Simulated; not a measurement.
Relaxed bulk Al2O3:

Space group R-3c:H (No. 167). a = 4.809 Å, b = 4.809 Å, c = 13.125 Å, α = 90.00°, β = 90.00°, γ = 120.00°
```csv
atom,site,symmetry,x,y,z
Al,12c,3.,0.6667,0.3333,0.4812
O,18e,.2,0.6938,0.0000,0.2500
```

Miller indices refer to the conventional cell of R-3c (No. 167), a = 4.809 Å, b = 4.809 Å, c = 13.125 Å, α = 90.00°, β = 90.00°, γ = 120.00°. The bulk's gap is 5.85 eV.

Consider the (101) slab of 30 planes, 11.5 Å thick with 15 Å of vacuum as cut; outer planes O (top) and O (bottom), all atoms relaxed.

Computed with an electronic-structure code, DFT PBE, scalar-relativistic, plane waves, PAW. Plane waves to 420 eV, a k mesh through Γ of 6×6×1 on the computed 30-atom cell and Gaussian smearing (0.05 eV); no spin polarisation. A dipole correction removes the field between periodic images along c.

The slab's middle planes relax by over 3 % too, so it holds no bulk-like region.

Problem. Predict the surface energy (mean of both faces).

Solution. 2.00 J/m².

Problem. Estimate the gap of the slab on the mesh.

Solution. 3.76 eV.

Problem. The top two planes lie 0.364 Å apart in the bulk. How does relaxation change this?

Solution. The spacing becomes 0.740 Å (+103.4 %).

Cost: 4 runs of about 14 core-minutes in all, on Intel Xeon 6975P-C (Granite Rapids) (shared hosts).